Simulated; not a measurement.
# TlF: the band gap up the ladder of functionals

One table from this session's results is given with a row withheld; the runs are named, their logs left out.

Program: an electronic-structure code. PAW datasets, plane waves. The values are computed, spin-unpolarised, and not measurements.

## Starting point

The cell was relaxed beforehand with r2SCAN+rVV10.

The symmetry is Fm-3m (No. 225, cubic); conventional cell a = 5.513 Å, 20.94 Å³ an atom. Around Tl lie 6 F at 2.76 Å; around F lie 6 Tl at 2.76 Å.

As a file:

```cif
data_structure
_symmetry_space_group_name_H-M 'P 1'
_symmetry_Int_Tables_number 1
_cell_length_a 3.8982
_cell_length_b 3.8980
_cell_length_c 3.8979
_cell_angle_alpha 60.005
_cell_angle_beta 59.999
_cell_angle_gamma 59.996
_cell_volume 41.88
loop_
_atom_site_label
_atom_site_type_symbol
_atom_site_fract_x
_atom_site_fract_y
_atom_site_fract_z
_atom_site_occupancy
Tl1 Tl 0.00000 0.00000 0.00000 1
F1 F 0.50000 0.50000 0.50000 1
```

Set-up of the first run:

The input, input.yaml:

```yaml
crystal:
  lattice:
    - [0.0, 2.7563743866, 2.7565472346]
    - [2.7560683307, 0.0, 2.7565472346]
    - [2.7560683307, 2.7563743866, 0.0]
  atoms:
    - { symbol: Tl, position: [0.0, 0.0, 0.0] }
    - { symbol: F, position: [0.5, 0.5, 0.5] }
kpoints:
  mp_grid: { grid: [8, 8, 8] }
  band_path:
    path:
      - [[0.0, 0.0, 0.0], [0.50003135228, 0.50001567614, 1.567613998497e-05], [0.50003135228, 0.25001567614, -0.24998432386], [3.135326299698e-05, 1.567663149845e-05, -0.4999843233685], [0.0, 0.0, 0.0], [4.319265724006e-21, -0.5, -0.5], [1.567216628082e-05, -0.3750277680077, -0.624956559826]]
      - [[4.703435971317e-05, 0.3750591212707, -0.375012086911], [0.0, 0.0, 0.0]]
      - [[0.50003135228, 0.50001567614, 1.567613998497e-05], [0.2499758256867, 0.5000235169342, -0.2500476912475]]
      - [[0.2499444634933, -0.2500633723442, -0.4999921641625], [4.319265724006e-21, -0.5, -0.5]]
    npoints: 10
hamiltonian:
  xc: pbe
scf:
  occupations: { method: fermi_dirac, width: 0.02 }
  n_extra_bands: 4
output:
  forces: true
  stress: true
  eigenvalues: true
```

Launch:

```console
$ dft run input.yaml --threads 2 --pin off --max-ram 2211MiB --backend cpu --events-out ev --progress --plain --runs-dir out
```

Steps of the session up to this table: PBE band path; r2SCAN at the same geometry; HSE06; Single point with PBE+SOC; PBE0 at the same geometry; Single point with LDA; Quasiparticle levels, G0W0@PBE; One-shot GW from PBE; Single point with DDH-PBE0; HSE06+SOC at the same geometry; r2SCANh at the same geometry; r2SCAN0.

One table of the session follows, with a row left open; its other results are not shown here.

| level | gap (eV) |
| --- | --- |
| PBE | 1.94 |
| r2SCAN | 2.27 |
| HSE06 | 2.86 |
| PBE+SOC | 1.77 |
| PBE0 | 3.52 |
| LDA | 1.79 |
| G0W0@PBE (125 empty bands) | 2.89 |
| G0W0@PBE (310 empty bands) | ? |
| DDH-PBE0 | 3.29 |
| HSE06+SOC | 2.70 |
| r2SCANh | 2.87 |
| r2SCAN0 | 3.78 |

**Question.** Estimate the row for G0W0@PBE (310 empty bands).

**Answer.** gap (eV): 3.06. In the column «gap (eV)» it lies between G0W0@PBE (125 empty bands) (2.89) and DDH-PBE0 (3.29).

Meshes: PBE 8×8×8, r2SCAN 8×8×8, HSE06 6×6×6, PBE+SOC 8×8×8, PBE0 6×6×6, LDA 8×8×8, DDH-PBE0 6×6×6, HSE06+SOC 4×4×4, r2SCANh 6×6×6, r2SCAN0 6×6×6

PBE reaches 63 % of the G0W0@PBE value, and r2SCAN 74 %. PBE0 lies 0.66 eV above HSE06, which differs from it by screening the long-range exchange. G0W0 values are finite-basis, finite-mesh values.

To keep in mind: Warnings in the runs' records: stress scf threshold loose, stress exchange threshold loose.

Cost: 12 timed runs behind this (inputs of 2 atoms) took 2.1 s to 2.8 min of wall time each (median 77 s), on 2 threads of Arm Neoverse V1. Among them: LDA single point, 2.1 s; PBE band structure, 2.8 s; r2SCAN single point, 4.6 s; HSE06 single point, 80 s; r2SCANh single point, 94 s; r2SCAN0 single point, 95 s. This isn't a like-for-like benchmark. The hosts were shared, and the program was a development build.
